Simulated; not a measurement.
# CaF₂: do energies and stresses tell the same story?

Computed with an electronic-structure code, DFT r2SCAN, scalar-relativistic, plane waves, PAW.

Cutoff 500 eV; k points 4×6×4 on the computed 12-atom cell (Γ-centred); Gaussian smearing, width 0.02 eV; no spin polarisation.

Relaxed cell: Pnma, a = 5.927 Å, b = 3.562 Å, c = 6.971 Å, α = 90.00°, β = 90.00°, γ = 90.00°, 12 atoms in the primitive cell. This form isn't the usual stable structure of the compound.

Energies at zero smearing and pressures from the stress tensor, at volumes with shape and atoms relaxed:
```json
{"V (Å³/atom)": "10.794", "E − E(first) (meV/atom)": "0.00", "P (GPa)": "15.34"}
{"V (Å³/atom)": "11.161", "E − E(first) (meV/atom)": "-29.41", "P (GPa)": "10.42"}
{"V (Å³/atom)": "11.529", "E − E(first) (meV/atom)": "-48.46", "P (GPa)": "6.29"}
{"V (Å³/atom)": "11.897", "E − E(first) (meV/atom)": "-58.85", "P (GPa)": "2.85"}
{"V (Å³/atom)": "12.265", "E − E(first) (meV/atom)": "-62.05", "P (GPa)": "0.01"}
{"V (Å³/atom)": "12.633", "E − E(first) (meV/atom)": "-59.40", "P (GPa)": "-2.26"}
{"V (Å³/atom)": "13.001", "E − E(first) (meV/atom)": "-52.10", "P (GPa)": "-4.02"}
{"V (Å³/atom)": "13.492", "E − E(first) (meV/atom)": "-37.07", "P (GPa)": "-5.67"}
```

Q: Check P = −dE/dV between neighbouring volumes, and get the bulk modulus from the pressures alone.

A: With 1 eV/Å³ = 160.2 GPa:
```
middle V (Å³/atom)  −ΔE/ΔV (GPa) mean P (GPa)
            10.978        12.805        12.877
            11.345         8.296         8.354
            11.713         4.523         4.568
            12.081         1.393         1.430
            12.449        -1.155        -1.121
            12.817        -3.175        -3.136
            13.247        -4.910        -4.844
```

The two differ by 0.07 GPa at most. The mean of two end pressures misses the average over a step by about ΔV² P″/12, up to 0.07 GPa here; with that taken off 0.01 GPa remains. Around V = 12.265 Å³/atom, the two neighbours give B = −V ΔP/ΔV = 12.265 × 5.10 / 0.736 = 85.0 GPa, against B0 = 82.5 GPa from the Birch–Murnaghan fit of the energies.

Cost: 9 runs of about 27 core-minutes in all, on Arm Neoverse V2 (shared hosts).